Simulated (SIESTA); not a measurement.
Runs of SIESTA 5.4.2 on Mg3Si. Symmetry: Pmm2, No. 25, orthorhombic system. Conventional cell: a = 3.127 Å, b = 4.935 Å, c = 5.196 Å, α = 90.00°, β = 90.00°, γ = 90.00°. Si (site symmetry mm2) has 10 Mg at 2.98 to 3.05 Å and 2 Si at 3.13 Å as nearest neighbours. Around Mg (site symmetry mm2) lie 10 Mg at 2.97 to 3.13 Å and 2 Si at 2.98 Å. Around Mg (site symmetry mm2) lie 8 Mg at 2.97 to 3.13 Å and 4 Si at 3.04 Å. Mg (site symmetry mm2) has 4 Si at 3.02 to 3.05 Å and 8 Mg at 3.04 to 3.13 Å as nearest neighbours. The cell comes from a database or a generator and needn't be the stable form of this composition.

```tsv
task	level	potentials or basis	gap on the mesh (eV)	pressure (GPa)	V0 of scaled cells (Å³/atom)	B0 (GPa)	largest force (eV/Å)
band structure	LDA	PseudoDojo 0.4 standard (LDA files), DZP (energy shift 0.003 Ry; two zetas on semicore shells)	none	-0.8	-	-	0.04
equation of state	LDA	PseudoDojo 0.4 standard (LDA files), DZP (energy shift 0.003 Ry; two zetas on semicore shells)	-	-	19.69	(b)	-
equation of state	PBEsol	PseudoDojo 0.4 standard (PBEsol files), DZP (energy shift 0.003 Ry; two zetas on semicore shells)	-	-	20.33	(a)	-
band structure	PBEsol	PseudoDojo 0.4 standard (PBEsol files), DZP (energy shift 0.003 Ry; two zetas on semicore shells)	none	0.6	-	-	0.04
```

Alike in all rows: no spin polarisation; cell as given; k mesh 9 × 6 × 5; smearing fermi-dirac 0.05 eV; grid cutoff 800 Ry; energy shift 0.003 Ry.

Fill in the values left out.

(a) 46; (b) 47.

Caveats: the basis of atomic orbitals isn't converged, which shifts pressures, moduli and gaps; the cell was scaled at fixed shape and fractional positions, which overstates the stiffness of a crystal with free parameters, most of all of layers and chains (some runs).

A k mesh can miss the band edges.

A gap of «none» marks a metal or a gap under the smearing width.

Not every run made on this cell is shown here.

Wall-clock times with 4 atoms in the input: LDA band structure, 48 s; PBEsol band structure, 54 s; LDA equation of state, 5.6 min; PBEsol equation of state, 6.2 min. They ran on one thread of Arm Neoverse V2. Each time covers all that its run computed. The hosts were shared with other jobs.
